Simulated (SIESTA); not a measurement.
NdSb:

```
CELL_PARAMETERS angstrom
4.10948 0.00000 0.00000
0.00000 4.10948 0.00000
0.00000 0.00000 3.45081
ATOMIC_POSITIONS crystal
Nd 0.00000 0.00000 0.00000
Sb 0.50000 0.50000 0.50000
```

Measurements of this composition are mostly on another form, of space group No. 225.

| Property | Result |
| --- | --- |
| Program | SIESTA 5.4.2 |
| Task | single point |
| Functional | PBE |
| Potentials or basis | PseudoDojo 0.4 standard with PseudoDojo 3+ lanthanides (4f in the core) (PBE files) |
| Basis | DZP (energy shift 0.002 Ry; radii capped at 9.5 bohr) |
| Grid cutoff | 800 Ry |
| Energy shift | 0.002 Ry |
| k mesh | 7 × 7 × 8 |
| Occupations | fermi-dirac, width 0.05 eV |
| Spin | collinear spin, ferromagnetic start |
| Starting moments | [3.0, 0.0] μB |

On this cell: pressure 0.8 GPa; largest force under 0.003 eV/Å; net moment 0.00 μB per cell; band gap on the k mesh none (metal or under the smearing width).

The same run follows on a disturbed copy (atoms moved at random, drawn with an rms of 0.05 Å):

```
CELL_PARAMETERS angstrom
4.10948 0.00000 0.00000
0.00000 4.10948 0.00000
0.00000 0.00000 3.45081
ATOMIC_POSITIONS crystal
Nd 0.00797 0.00530 0.99023
Sb 0.49913 0.49631 0.50001
```

**Question.** What does the disturbed cell give?

**Answer.** The energy (extrapolated to zero smearing) moves by +2.5 meV/atom; pressure 0.9 GPa; largest force 0.184 eV/Å; net moment 0.00 μB per cell; band gap on the k mesh none (metal or under the smearing width).

Forces in eV/Å, atoms in the order of the input:
```
Nd  -0.128 -0.130  0.022
Sb   0.128  0.130 -0.022
```

Stress tensor (GPa, compression positive):
```
 1.51  0.07 -0.02
 0.07  1.51 -0.02
-0.02 -0.02 -0.32
```

Caveats: the magnetic or orbital state may not be the lowest; semicore shells carry a single zeta, which can move pressures by several GPa and volumes by a few percent; spin-orbit coupling is left out, which moves the levels of the heavy elements; the 4f electrons are frozen in the core as for a trivalent ion, so they carry no moment and show no levels; the basis of atomic orbitals isn't converged, which shifts pressures, moduli and gaps.

Cost: of two timed runs behind this (PBE single point; inputs of 2 atoms), the shorter took 4 min of wall time and the longer 4.8 min, on one thread of Intel Xeon Platinum 8488C (Sapphire Rapids). Launch command: `siesta NdSb.fdf > NdSb.out 2>&1`. The hosts were shared with other jobs.
